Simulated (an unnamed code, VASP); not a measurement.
# GaN in two plane-wave programs, part 3 of 3

Aim: how closely do two programs agree when they are given the same cell, functional and k mesh? The cell is taken from a series of runs on this material, whose earlier steps may have relaxed, scaled, displaced or heated it; both programs get it as it stands.

VASP 6.6.1 and the unnamed code.

So far. Step 8 (VASP: single point, r2SCAN, spin-orbit coupling, pair 3): The run ends at a pressure of 4.42 GPa, with forces up to 0.0036 eV/Å.

## 9. The unnamed code: single point, r2SCAN, spin-orbit coupling, pair 3

Level of this step: the unnamed code beside VASP: Kohn-Sham DFT, plane waves, r2SCAN, spin-orbit coupling (unnamed code).

The same cell, functional, mesh and smearing now go to the unnamed code.

The cell is taken from a series of runs on this material, whose earlier steps may have relaxed, scaled, displaced or heated it; both programs get it as it stands.

input.yaml

```yaml
crystal:
  lattice:
    - [0.0215740799, 2.2479634857, 2.2479634857]
    - [2.2479634857, 0.0215740799, 2.2479634857]
    - [2.2479634857, 2.2479634857, 0.0215740799]
  atoms:
    - { symbol: Ga, position: [0.0007303822, 0.0007303822, 0.0007303822] }
    - { symbol: "N", position: [0.2492696178, 0.2492696178, 0.2492696178] }
kpoints:
  mp_grid: { grid: [8, 8, 8] }
hamiltonian:
  xc: r2scan
  pseudopotentials: { kind: paw_fr, paw: { folder: soft_1 } }
scf:
  occupations: { method: gaussian, width: 0.01 }
  n_extra_bands: 16
output:
  eigenvalues: true
  eigenstates:
    kpoints:
      - [0.0, 0.0, 0.0]
      - [2.7469e-05, 0.002862196, 0.002862196]
      - [0.002862196, 2.7469e-05, 0.002862196]
      - [0.002862196, 0.002862196, 2.7469e-05]
      - [0.002043302, 0.002043302, 0.004047756]
      - [-0.002004455, 0.002004455, 0.0]
      - [0.002043302, 0.004047756, 0.002043302]
      - [-0.002004455, 0.0, 0.002004455]
      - [0.004047756, 0.002043302, 0.002043302]
      - [0.0, -0.002004455, 0.002004455]
      - [0.003320838, 0.003320838, 0.003320838]
      - [1.5859e-05, 1.5859e-05, 0.00328912]
      - [1.5859e-05, 0.00328912, 1.5859e-05]
      - [0.00328912, 1.5859e-05, 1.5859e-05]
      - [-2.7469e-05, -0.002862196, -0.002862196]
      - [-0.002862196, -2.7469e-05, -0.002862196]
      - [-0.002862196, -0.002862196, -2.7469e-05]
      - [-0.002043302, -0.002043302, -0.004047756]
      - [0.002004455, -0.002004455, 0.0]
      - [-0.002043302, -0.004047756, -0.002043302]
      - [0.002004455, 0.0, -0.002004455]
      - [-0.004047756, -0.002043302, -0.002043302]
      - [0.0, 0.002004455, -0.002004455]
      - [-0.003320838, -0.003320838, -0.003320838]
      - [-1.5859e-05, -1.5859e-05, -0.00328912]
      - [-1.5859e-05, -0.00328912, -1.5859e-05]
      - [-0.00328912, -1.5859e-05, -1.5859e-05]
      - [0.000103009, 0.010733235, 0.010733235]
      - [0.010733235, 0.000103009, 0.010733235]
      - [0.010733235, 0.010733235, 0.000103009]
      - [0.007662381, 0.007662381, 0.015179087]
      - [-0.007516705, 0.007516705, 0.0]
      - [0.007662381, 0.015179087, 0.007662381]
      - [-0.007516705, 0.0, 0.007516705]
      - [0.015179087, 0.007662381, 0.007662381]
      - [0.0, -0.007516705, 0.007516705]
      - [0.012453144, 0.012453144, 0.012453144]
      - [5.9472e-05, 5.9472e-05, 0.0123342]
      - [5.9472e-05, 0.0123342, 5.9472e-05]
      - [0.0123342, 5.9472e-05, 5.9472e-05]
      - [-0.000103009, -0.010733235, -0.010733235]
      - [-0.010733235, -0.000103009, -0.010733235]
      - [-0.010733235, -0.010733235, -0.000103009]
      - [-0.007662381, -0.007662381, -0.015179087]
      - [0.007516705, -0.007516705, 0.0]
      - [-0.007662381, -0.015179087, -0.007662381]
      - [0.007516705, 0.0, -0.007516705]
      - [-0.015179087, -0.007662381, -0.007662381]
      - [0.0, 0.007516705, -0.007516705]
      - [-0.012453144, -0.012453144, -0.012453144]
      - [-5.9472e-05, -5.9472e-05, -0.0123342]
      - [-5.9472e-05, -0.0123342, -5.9472e-05]
      - [-0.0123342, -5.9472e-05, -5.9472e-05]
      - [0.0, 0.0, 0.0]
      - [2.7469e-05, 0.002862196, 0.002862196]
      - [0.002862196, 2.7469e-05, 0.002862196]
      - [0.002862196, 0.002862196, 2.7469e-05]
      - [0.002043302, 0.002043302, 0.004047756]
      - [-0.002004455, 0.002004455, 0.0]
      - [0.002043302, 0.004047756, 0.002043302]
      - [-0.002004455, 0.0, 0.002004455]
      - [0.004047756, 0.002043302, 0.002043302]
      - [0.0, -0.002004455, 0.002004455]
      - [0.003320838, 0.003320838, 0.003320838]
      - [1.5859e-05, 1.5859e-05, 0.00328912]
      - [1.5859e-05, 0.00328912, 1.5859e-05]
      - [0.00328912, 1.5859e-05, 1.5859e-05]
      - [-2.7469e-05, -0.002862196, -0.002862196]
      - [-0.002862196, -2.7469e-05, -0.002862196]
      - [-0.002862196, -0.002862196, -2.7469e-05]
      - [-0.002043302, -0.002043302, -0.004047756]
      - [0.002004455, -0.002004455, 0.0]
      - [-0.002043302, -0.004047756, -0.002043302]
      - [0.002004455, 0.0, -0.002004455]
      - [-0.004047756, -0.002043302, -0.002043302]
      - [0.0, 0.002004455, -0.002004455]
      - [-0.003320838, -0.003320838, -0.003320838]
      - [-1.5859e-05, -1.5859e-05, -0.00328912]
      - [-1.5859e-05, -0.00328912, -1.5859e-05]
      - [-0.00328912, -1.5859e-05, -1.5859e-05]
      - [0.000103009, 0.010733235, 0.010733235]
      - [0.010733235, 0.000103009, 0.010733235]
      - [0.010733235, 0.010733235, 0.000103009]
      - [0.007662381, 0.007662381, 0.015179087]
      - [-0.007516705, 0.007516705, 0.0]
      - [0.007662381, 0.015179087, 0.007662381]
      - [-0.007516705, 0.0, 0.007516705]
      - [0.015179087, 0.007662381, 0.007662381]
      - [0.0, -0.007516705, 0.007516705]
      - [0.012453144, 0.012453144, 0.012453144]
      - [5.9472e-05, 5.9472e-05, 0.0123342]
      - [5.9472e-05, 0.0123342, 5.9472e-05]
      - [0.0123342, 5.9472e-05, 5.9472e-05]
      - [-0.000103009, -0.010733235, -0.010733235]
      - [-0.010733235, -0.000103009, -0.010733235]
      - [-0.010733235, -0.010733235, -0.000103009]
      - [-0.007662381, -0.007662381, -0.015179087]
      - [0.007516705, -0.007516705, 0.0]
      - [-0.007662381, -0.015179087, -0.007662381]
      - [0.007516705, 0.0, -0.007516705]
      - [-0.015179087, -0.007662381, -0.007662381]
      - [0.0, 0.007516705, -0.007516705]
      - [-0.012453144, -0.012453144, -0.012453144]
      - [-5.9472e-05, -5.9472e-05, -0.0123342]
      - [-5.9472e-05, -0.0123342, -5.9472e-05]
      - [-0.0123342, -5.9472e-05, -5.9472e-05]
basis:
  ecutwfc: 600.0
magnetization:
  noncollinear: true
  spin_orbit: true
checkpoint:
  read: start.run
  write: ck
  compress: false
  write_wavefunctions: false
  write_every: 100000
```

The run is started by

```
$ dft run input.yaml --threads 4 --pin off --max-ram 9216MiB --backend cpu --events-out ev --progress --plain --runs-dir out
```

Numbers of over 12 decimals in the logs are rounded to 6 here.

What it wrote:

```text
[...]
Crystal: 2 atoms, lattice volume = 22.392 Å³
Basis set: ecut = 600 eV, 737 PW (Γ), exchange–correlation on 108×108×108 points (64 copies of the dense FFT grid, shifted against one another)
Bands: 34, of which v1, the nominal top of the filled ones, is band 18 counted from 1 (17 counted from 0)
Symmetry: 6 space group operations + 6 with time reversal
[...]
k-point 0: bands = [... 14 lower, 9.7256, 9.7256, 9.7321, 9.7321, 11.9653, 11.9653, 20.5705, 20.5705, ... 12 higher]
  k-point 1: bands = [... 14 lower, 9.4653, 9.4684, 9.5528, 9.5577, 13.1009, 13.1026, 20.1811, 20.1842, ... 12 higher]
  k-point 2: bands = [... 14 lower, 9.0827, 9.0870, 9.1663, 9.1735, 14.3626, 14.3640, 19.3457, 19.3459, ... 12 higher]
  k-point 64: bands = [... 14 lower, 8.7257, 8.7257, 8.7493, 8.7493, 15.1772, 15.1772, 19.2093, 19.2093, ... 12 higher]
[key lines of the parts left out:]
SCF converged after 2 iterations
Magnetization: |M| = 0.0000 μB,  M = (+0.0000, +0.0000, +0.0000) μB
Free energy (F): -4173.877486 eV
Fermi energy:    10.848709 eV
```

It took 12 s on 4 threads of Intel Xeon at 2.70GHz, shared host; peak memory 0.63 GiB.

## 10. Differences

Both answers:

| quantity | unnamed code | VASP | difference |
| --- | --- | --- | --- |
| gap on the k mesh (eV) | 2.233 | 2.222 | +0.011 |

A gap on the mesh is an upper bound, since the band edges may lie between its points.

## 11. Results

```yaml
difference_in_gap_on_the_k_mesh_single_point_r2scan_spin_orbit_coupling_pair_1: 0.012 eV
difference_in_gap_on_the_k_mesh_single_point_r2scan_spin_orbit_coupling_pair_2: 0.012 eV
difference_in_gap_on_the_k_mesh_single_point_r2scan_spin_orbit_coupling_pair_3: 0.011 eV
```

The difference in gap on the k mesh is 0.012 eV (single point, r2SCAN, spin-orbit coupling, pair 1), within the 0.08 eV picked in this series as the mark of a large difference. VASP runs on this material, other cells and data sets included, that failed, so that no pair exists: single point, r2SCAN (timeout). 4 further pairs of this series are not shown here. Such differences can come from data sets, numerical settings and the points named under the comparisons, not from the functional's error against experiment.

[Lines on the potential files, build, host, timing and source positions are cut from VASP's logs without a mark.]

[Logs are printed without paths, hosts, clocks, repeated set-up lines and the standing remarks that a program may print on its own settings, such as how far it seeks lower states.]

[Hosts, paths, dates, database ids (printed as entryN), source tags and the programs' standing remarks are cut or masked in the printed files.]

[VASP runs that did not converge can be left out without a line of their own.]
